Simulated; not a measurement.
SF6 on the (111) surface of HfO2, space group Fm-3m (No. 225) (top face towards +c; held atoms: 1, 2, 3, 4, 5, 6, 7, 8, 9, 10, 11, 12, 13, 14, 15, 16), one molecule per 44.6 Å². Starting structure (upright, lowest atom F over a bridge Hf-O site; the molecule's atoms stand last):

```
CELL_PARAMETERS angstrom
7.17414 0.00000 0.00000
-3.58707 6.21299 0.00000
0.00000 0.00000 28.48208
ATOMIC_POSITIONS crystal
O 0.50000 0.50000 0.28088
O 0.50000 0.00000 0.28088
O 0.00000 0.50000 0.28088
O 0.00000 0.00000 0.28088
Hf 0.33333 0.16667 0.30659
Hf 0.33333 0.66667 0.30659
Hf 0.83333 0.16667 0.30659
Hf 0.83333 0.66667 0.30659
O 0.66667 0.33333 0.33229
O 0.66667 0.83333 0.33229
O 0.16667 0.33333 0.33229
O 0.16667 0.83333 0.33229
O 0.83333 0.66667 0.38371
O 0.83333 0.16667 0.38371
O 0.33333 0.66667 0.38371
O 0.33333 0.16667 0.38371
Hf 0.66667 0.33333 0.40917
Hf 0.66667 0.83333 0.40917
Hf 0.16667 0.33333 0.40917
Hf 0.16667 0.83333 0.40917
O 0.00000 0.50000 0.43529
O 0.00000 0.00000 0.43529
O 0.50000 0.50000 0.43529
O 0.50000 0.00000 0.43529
O 0.16667 0.83333 0.48490
O 0.16667 0.33333 0.48490
O 0.66667 0.83333 0.48490
O 0.66667 0.33333 0.48490
Hf 0.00000 0.50000 0.51073
Hf 0.00000 0.00000 0.51073
Hf 0.50000 0.50000 0.51073
Hf 0.50000 0.00000 0.51073
O 0.33333 0.66667 0.53869
O 0.33333 0.16667 0.53869
O 0.83333 0.66667 0.53869
O 0.83333 0.16667 0.53869
S 0.66667 0.08333 0.66579
F 0.66667 0.08333 0.72126
F 0.66667 0.08333 0.61031
F 0.84946 0.32784 0.66579
F 0.48387 0.83882 0.66579
F 0.48987 0.15324 0.66579
F 0.84347 0.01343 0.66579
```

All numbers below come from DFT PBE+D3(BJ), scalar-relativistic, plane waves, PAW. Plane waves to 420 eV, a k mesh through Γ of 3×3×1 on the computed 43-atom cell and Gaussian smearing (0.05 eV); no spin polarisation. The cell repeats along c with a dipole correction in the vacuum.

E_ads is per molecule, from the clean relaxed slab and the free relaxed molecule; negative means bound; no zero-point or thermal terms, forces under 0.04 eV/Å, and the free molecule is spin-polarised where open-shell. Heights count from the highest slab atom.

Problem. What does it relax to?

Solution. E_ads = -0.24 eV; the molecule stays whole. Final structure after 24 steps:

```yaml
crystal:
  lattice:
    - [7.17414, 0.00000, 0.00000]
    - [-3.58707, 6.21299, 0.00000]
    - [0.00000, 0.00000, 28.48208]
  atoms:
    - { symbol: O, position: [0.50000, 0.50000, 0.28088] }
    - { symbol: O, position: [0.50000, 0.00000, 0.28088] }
    - { symbol: O, position: [0.00000, 0.50000, 0.28088] }
    - { symbol: O, position: [0.00000, 0.00000, 0.28088] }
    - { symbol: Hf, position: [0.33333, 0.16667, 0.30659] }
    - { symbol: Hf, position: [0.33333, 0.66667, 0.30659] }
    - { symbol: Hf, position: [0.83333, 0.16667, 0.30659] }
    - { symbol: Hf, position: [0.83333, 0.66667, 0.30659] }
    - { symbol: O, position: [0.66667, 0.33333, 0.33229] }
    - { symbol: O, position: [0.66667, 0.83333, 0.33229] }
    - { symbol: O, position: [0.16667, 0.33333, 0.33229] }
    - { symbol: O, position: [0.16667, 0.83333, 0.33229] }
    - { symbol: O, position: [0.83333, 0.66667, 0.38371] }
    - { symbol: O, position: [0.83333, 0.16667, 0.38371] }
    - { symbol: O, position: [0.33333, 0.66667, 0.38371] }
    - { symbol: O, position: [0.33333, 0.16667, 0.38371] }
    - { symbol: Hf, position: [0.66674, 0.33339, 0.40922] }
    - { symbol: Hf, position: [0.66673, 0.83337, 0.40922] }
    - { symbol: Hf, position: [0.16661, 0.33332, 0.40913] }
    - { symbol: Hf, position: [0.16651, 0.83325, 0.40912] }
    - { symbol: O, position: [0.99916, 0.49957, 0.43542] }
    - { symbol: O, position: [0.99916, 0.99960, 0.43542] }
    - { symbol: O, position: [0.50090, 0.50048, 0.43509] }
    - { symbol: O, position: [0.50073, 0.00036, 0.43521] }
    - { symbol: O, position: [0.16814, 0.83410, 0.48468] }
    - { symbol: O, position: [0.16867, 0.33435, 0.48460] }
    - { symbol: O, position: [0.66482, 0.83224, 0.48514] }
    - { symbol: O, position: [0.66477, 0.33262, 0.48513] }
    - { symbol: Hf, position: [0.00057, 0.50009, 0.51085] }
    - { symbol: Hf, position: [0.00063, 0.00051, 0.51085] }
    - { symbol: Hf, position: [0.49968, 0.49989, 0.51055] }
    - { symbol: Hf, position: [0.49881, 0.99946, 0.51063] }
    - { symbol: O, position: [0.33126, 0.66547, 0.53886] }
    - { symbol: O, position: [0.33120, 0.16580, 0.53885] }
    - { symbol: O, position: [0.83497, 0.66749, 0.53860] }
    - { symbol: O, position: [0.83562, 0.16791, 0.53810] }
    - { symbol: S, position: [0.65419, 0.06968, 0.66778] }
    - { symbol: F, position: [0.82130, 0.14091, 0.71018] }
    - { symbol: F, position: [0.48621, 0.99822, 0.62528] }
    - { symbol: F, position: [0.80001, 0.29727, 0.64329] }
    - { symbol: F, position: [0.50746, 0.84205, 0.69227] }
    - { symbol: F, position: [0.52477, 0.16416, 0.69484] }
    - { symbol: F, position: [0.78260, 0.97427, 0.64073] }
```

Each end is the local minimum that its start leads to.

The reference crystal is the fluorite-type form of HfO2, which isn't its usual structure.

Wall times, where recorded: PBE+D3(BJ) cell relaxation (3 atoms), 2.6 s on 4 threads; PBE+D3(BJ) single point (3 runs, 7 to 43 atoms), 4.9 to 58 s each on 4 threads; PBE+D3(BJ) relaxation (3 runs, 36 to 43 atoms), 53 s to 21 min each on 4 to 8 threads. They ran on Intel Xeon 6975P-C (Granite Rapids) or Intel Xeon Platinum 8488C (Sapphire Rapids). Launch command of the longest: `dft run input.yaml --threads 4 --pin off --max-ram 10240MiB --backend cpu --events-out ev --progress --plain --runs-dir out`. Each time covers all that its run computed. The hosts were shared, and the program was a development build.
